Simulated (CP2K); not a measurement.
A run of CP2K 2026.2:

Contents of pdpt_bands.inp:

```
&GLOBAL
  PROJECT pdpt_bands
  RUN_TYPE ENERGY_FORCE
  PRINT_LEVEL LOW
&END GLOBAL
&FORCE_EVAL
  METHOD QS
  STRESS_TENSOR ANALYTICAL
  &DFT
    BASIS_SET_FILE_NAME BASIS_MOLOPT_UZH
    POTENTIAL_FILE_NAME POTENTIAL_UZH
    &MGRID
      CUTOFF 675
      REL_CUTOFF 60
      NGRIDS 5
    &END MGRID
    &QS
      METHOD GPW
      EPS_DEFAULT 1.0E-9
    &END QS
    &KPOINTS
      SCHEME MONKHORST-PACK 11 11 11
      GAMMA_CENTERED T
      SYMMETRY T
      SYMMETRY_BACKEND SPGLIB
    &END KPOINTS
    &SCF
      SCF_GUESS ATOMIC
      EPS_SCF 1.0E-6
      MAX_SCF 100
      ADDED_MOS 16
      CHOLESKY OFF
      EPS_EIGVAL 1.0E-7
      &DIAGONALIZATION ON
        ALGORITHM STANDARD
      &END DIAGONALIZATION
      &MIXING ON
        METHOD BROYDEN_MIXING
        ALPHA 0.4
        BETA 1.5
        NBUFFER 8
      &END MIXING
      &SMEAR ON
        METHOD FERMI_DIRAC
        ELECTRONIC_TEMPERATURE [K] 116.045
      &END SMEAR
    &END SCF
    &XC
      &XC_FUNCTIONAL
        &MGGA_X_R2SCAN
        &END MGGA_X_R2SCAN
        &MGGA_C_R2SCAN
        &END MGGA_C_R2SCAN
      &END XC_FUNCTIONAL
    &END XC
    &PRINT
      &KPOINTS ON
      &END KPOINTS
      &MULLIKEN ON
      &END MULLIKEN
      &MO ON
        ENERGIES T
        OCCUPATION_NUMBERS T
        &EACH
          QS_SCF 0
        &END EACH
        ADD_LAST NUMERIC
      &END MO
      &LOWDIN ON
      &END LOWDIN
      &HIRSHFELD ON
        SHAPE_FUNCTION DENSITY
      &END HIRSHFELD
      &BAND_STRUCTURE
        FILE_NAME bands.bs
        ADDED_MOS 2
        &KPOINT_SET
          UNITS B_VECTOR
          NPOINTS 8
          SPECIAL_POINT GAMMA 0.00000000 0.00000000 0.00000000
          SPECIAL_POINT L 0.50000000 0.00000000 0.00000000
          SPECIAL_POINT B1 0.50000000 0.18711624 -0.18711624
        &END KPOINT_SET
        &KPOINT_SET
          UNITS B_VECTOR
          NPOINTS 8
          SPECIAL_POINT B 0.81288376 0.50000000 0.18711624
          SPECIAL_POINT Z 0.50000000 0.50000000 0.50000000
          SPECIAL_POINT GAMMA 0.00000000 0.00000000 0.00000000
          SPECIAL_POINT X 0.34355812 0.00000000 -0.34355812
        &END KPOINT_SET
        &KPOINT_SET
          UNITS B_VECTOR
          NPOINTS 8
          SPECIAL_POINT Q 0.65644188 0.34355812 0.00000000
          SPECIAL_POINT F 0.50000000 0.50000000 0.00000000
          SPECIAL_POINT P1 0.65644188 0.65644188 0.18711624
          SPECIAL_POINT Z 0.50000000 0.50000000 0.50000000
        &END KPOINT_SET
        &KPOINT_SET
          UNITS B_VECTOR
          NPOINTS 8
          SPECIAL_POINT L 0.50000000 0.00000000 0.00000000
          SPECIAL_POINT P 0.81288376 0.34355812 0.34355812
        &END KPOINT_SET
      &END BAND_STRUCTURE
    &END PRINT
  &END DFT
  &SUBSYS
    &CELL
      A 4.8320469961 0.0000000000 0.0000000000
      B 4.0399192903 2.6509866655 0.0000000000
      C 4.0399192903 1.2071475277 2.3601959977
      PERIODIC XYZ
    &END CELL
    &COORD
      Pt  6.4559427883 1.9290670966 1.1800979988
      Pd  0.0000000000 0.0000000000 0.0000000000
    &END COORD
    &KIND Pt
      BASIS_SET TZVP-MOLOPT-SCAN-GTH-q18
      POTENTIAL GTH-SCAN-q18
    &END KIND
    &KIND Pd
      BASIS_SET TZVP-MOLOPT-SCAN-GTH-q18
      POTENTIAL GTH-SCAN-q18
    &END KIND
    &PRINT
      &ATOMIC_COORDINATES ON
      &END ATOMIC_COORDINATES
      &CELL ON
      &END CELL
      &SYMMETRY ON
      &END SYMMETRY
    &END PRINT
  &END SUBSYS
  &PRINT
    &FORCES ON
    &END FORCES
    &STRESS_TENSOR ON
    &END STRESS_TENSOR
  &END PRINT
&END FORCE_EVAL
```

Potentials or basis: POTENTIAL_UZH Pt GTH-SCAN-q18, Pd GTH-SCAN-q18; TZVP-MOLOPT-SCAN-GTH basis.

Launch:

```console
$ OMP_NUM_THREADS=1 cp2k.psmp -i pdpt_bands.inp -o pdpt_bands.out
```

Hardware: 1 thread of Arm Neoverse V2 (shared host).

Problem. How long does it take, and how much memory?

Solution. It took 6.4 min on 1 thread of Arm Neoverse V2 (shared host), peak memory 0.59 GiB. Counts: scf iterations 17, k points 146, basis 70, bands 34, force evaluations 1.
